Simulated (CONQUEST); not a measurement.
**Hf under changes of volume**

One of the cells (21.444 Å³/atom); the others are scaled copies at fixed shape and fractional positions:

```
Hf
1.0
     3.11848    0.00000    0.00000
     0.00000    3.11848    0.00000
     0.00000    0.00000    4.41020
Hf
2
Cartesian
  0.0000 0.0000 0.0000
  1.5592 1.5592 2.2051
```

This isn't the form of Hf at room conditions, which is hcp.

```yaml
Program: CONQUEST 1.3
Functional: PBEsol
Potentials_or_basis: PseudoDojo NC PBEsol, DZP, grid of 32 × 32 × 48 points
k_mesh: 9 × 9 × 6
Occupations: fermi-dirac, width 0.05 eV
Spin: no spin polarisation
```

```tsv
volume (Å³/atom)	energy over the lowest point (meV/atom)	pressure (GPa)
20.569	?	?
21.007	8.83	4.6
21.444	0.00	1.9
22.320	1.37	-2.4
22.757	10.44	-4.2
```

Task: What does the run at 20.569 Å³/atom give?

Result: Energy over the lowest point 25.33 meV/atom; pressure 7.3 GPa.

Worked out: A Birch-Murnaghan fit of order 2 (a polynomial in V^(-2/3)) to the other rows has its minimum at 21.82 Å³/atom with B0 = V·E''(V) = 110 GPa. It gives 24.99 meV/atom at 20.569 Å³/atom, against the run's 25.33, and -dE/dV = 7.3 GPa, against 7.3.

Energies are extrapolated to zero smearing.

Caveats: the basis of atomic orbitals isn't converged, which shifts pressures, moduli and gaps; the run breaks the cell's symmetry a little (some runs).

Run times: 5 timed runs behind this (PBEsol equation of state) took 80 to 91 s of wall time each (median 87 s), on one thread of AMD EPYC 7R43 (Zen 3). Launch command: `OMP_NUM_THREADS=1 Conquest`. The hosts were shared with other jobs, which can slow a run.
